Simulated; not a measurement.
The system is Nb2N.

```
CELL_PARAMETERS angstrom
3.15742 0.00000 0.00000
-1.57871 2.73441 0.00000
0.00000 0.00000 4.85669
ATOMIC_POSITIONS crystal
Nb 0.33333 0.66667 0.74758
Nb 0.66667 0.33333 0.25242
N 0.00000 0.00000 0.50000
```

The cell comes from a database or a generator and needn't be the stable form of this composition.

- Program: an electronic-structure code
- Task: relaxation of cell and atoms
- Functional: PBEsol
- Potentials or basis: built-in PAW
- Cutoff: 420 eV (not typed: the program's choice for these potentials)
- k mesh: 10 × 10 × 6
- Occupations: fermi-dirac, width 0.05 eV
- Spin: no spin polarisation

At the start: volume 13.98 Å³/atom.

**Question.** Where does the relaxation end?

**Answer.** It ends after 8 steps and the volume is 13.44 Å³/atom (-3.8 %); space group P-3m1 (No. 164, to 0.05 Å).

The path:
```tsv
step	energy change (eV)	largest force (eV/Å)	volume (Å³)
1	0.0000	0.5011	41.93
2	-0.0533	0.3127	40.59
3	-0.0593	0.0367	40.38
4	-0.0595	0.0052	40.34
5	-0.0595	0.0001	40.33
6	-0.0575	0.0002	40.33
7	-0.0575	0.0002	40.32
8	-0.0575	0.0001	40.32
```

Final structure:
```xyz
3
Lattice="3.1150 0.0000 0.0000 -1.5575 2.6976 0.0000 0.0000 0.0000 4.7984" Properties=species:S:1:pos:R:3 pbc="T T T"
Nb    0.0000    1.7984    3.5797
Nb    1.5575    0.8992    1.2187
N     0.0000    0.0000    2.3992
```

Caveat: the plane-wave basis is chosen anew once the cell has moved, so the energies of steps on either side of that aren't comparable; the PAW data sets come from PBE, with cores solved anew for the run's functional, which leaves a small shift of forces and pressure.

The PBEsol cell relaxation behind this (3 atoms in its input) took 14 s (wall time) on 2 threads of Arm Neoverse V2, with a peak memory of 0.36 GiB. Launch command: `dft run input.yaml --threads 2 --pin off --max-ram 5632MiB --backend cpu --events-out ev --progress --plain --runs-dir out`. The host was shared with other jobs. The program was a development build.
